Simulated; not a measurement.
# BaZrO3: the effect of functional

The system is BaZrO3.

```xyz
5
Lattice="4.1913 0.0000 0.0000 0.0000 4.1913 0.0000 0.0000 0.0000 4.1913" Properties=species:S:1:pos:R:3 pbc="T T T"
Ba    0.0000    0.0000    0.0000
Zr    2.0957    2.0957    2.0957
O     2.0957    2.0957    0.0000
O     2.0957    0.0000    2.0957
O     0.0000    2.0957    2.0957
```

Alike in all runs:

| Property | Result |
| --- | --- |
| Program | unnamed code |
| Task | band structure |
| Potentials or basis | all-electron LAPW, scalar-relativistic |
| Basis error allowed | 0.002 eV/atom |
| k mesh | 6 × 6 × 6 |
| Occupations | fermi-dirac, width 0.05 eV |
| Spin | no spin polarisation |

```tsv
functional	cutoff	gap on the mesh (eV)	pressure (GPa)
PBEsol	319 eV (chosen from the basis error)	3.15	-1.2
LDA	319 eV (chosen from the basis error)	?	?
r2SCAN	320 eV (chosen from the basis error)	3.75	1.6
PBE	320 eV (chosen from the basis error)	3.24	4.0
```

What does the run with functional LDA give?

gap on the mesh 3.13 eV; pressure -5.1 GPa.

Caveats: spin-orbit coupling is left out, which moves the levels of the heavy elements.

Wall time of the runs with 5 atoms in the input: PBEsol band structure, 47 s; PBE band structure, 47 s; LDA band structure, 49 s; r2SCAN band structure, 55 s. They ran on 4 threads of AMD EPYC (Zen 3). This isn't a like-for-like benchmark. The hosts were shared, and the program was a development build.
